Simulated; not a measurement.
CoO: the effect of functional

CoO:

```
Co O
1.0
     3.26036    0.00000    0.00000
    -1.63018    2.82356    0.00000
     0.00000    0.00000    5.33126
Co O
2 2
Direct
  0.33333 0.66667 0.50336
  0.00000 0.00000 0.00347
  0.33333 0.66667 0.87156
  0.00000 0.00000 0.37161
```

Measurements of this composition are mostly on another form, of space group No. 225.

The cell isn't the ideal one: volume scaled by 1.06.

Alike in all runs:

```yaml
Program: an electronic-structure code
Task: single point
Potentials_or_basis: all-electron LAPW, scalar-relativistic
Cutoff: 397 eV (chosen from the basis error)
Basis_error_allowed: 0.002 eV/atom
k_mesh: 10 × 10 × 5
Occupations: fermi-dirac, width 0.05 eV
Spin: collinear spin, ferromagnetic start
Starting_moments: "[2.0, 2.0, 0.0, 0.0] μB"
```

Task: One run gave: gap on the mesh 0.74 eV; pressure -7.1 GPa. Which functional did it use?
A. LDA
B. r2SCAN
C. PBEsol

Result: B.

| functional | gap on the mesh (eV) | pressure (GPa) |
| --- | --- | --- |
| LDA | none | -22.6 |
| PBEsol | none | -14.9 |
| r2SCAN | 0.74 | -7.1 |

Caveats: the starting moments weren't kept; semilocal functionals often make such compounds metallic where correlation or magnetic order opens a gap, which also shifts bond lengths (some runs); an odd mesh through Γ misses points on the zone boundary, where band edges often lie (some runs).

A gap of «none» marks a metal or a gap under the smearing width.

Wall time of the runs with 4 atoms in the input: LDA single point, 84 s; PBEsol single point, 97 s; r2SCAN single point, 99 s. They ran on 4 threads of Intel Xeon at 2.7 GHz. Launch command: `dft run input.yaml --threads 4 --pin off --max-ram 12288MiB --backend cpu --events-out ev --progress --plain --runs-dir out`. The times give a sense of scale, and aren't a controlled comparison. The hosts were shared with other jobs. The program was a development build.
